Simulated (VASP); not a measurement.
**InTe: single point with PBE**

Crystal: InTe.

```
Te In
1.0
     0.00000    3.08000    3.08000
     3.08000    0.00000    3.08000
     3.08000    3.08000    0.00000
Te In
1 1
Direct
  0.50000 0.50000 0.50000
  0.00000 0.00000 0.00000
```

```
Program             : VASP 6.6.1
Task                : single point
Functional          : PBE
Potentials or basis : VASP PAW PBE potentials, release 64 (Te, In_d)
Cutoff              : 520 eV
k mesh              : 4 × 4 × 4
Occupations         : fermi-dirac, width 0.03 eV
Spin                : no spin polarisation
```

```json
{
 "Pressure": "2.5 GPa",
 "Band gap on the k mesh": "none (metal or under the smearing width)"
}
```

Levels at points of the mesh, in eV from the Fermi level:
```csv
k point,band 5,band 6,band 7,band 8,band 9,band 10,band 11,band 12,band 13,band 14
"(0.00, 0.00, 0.00)",-14.04,-11.95,-1.54,-0.96,-0.96,-0.96,5.99,5.99,5.99,6.20
"(0.50, 0.00, 0.00)",-14.01,-10.78,-6.33,-0.71,-0.71,1.80,2.62,2.62,2.80,9.38
"(0.50, 0.50, 0.00)",-14.00,-10.16,-4.59,-3.34,-2.61,-2.61,3.43,7.59,7.59,8.77
```

Wall time 4.3 s on 1 thread of Intel(R) Xeon(R) 6975P-C (Granite Rapids), on a shared host, peak memory 0.17 GiB.

Caveat: the k mesh is coarse (spacing up to 0.44 Å⁻¹), so the values aren't converged. The run has no spin-orbit coupling, so splittings on Te are missing.
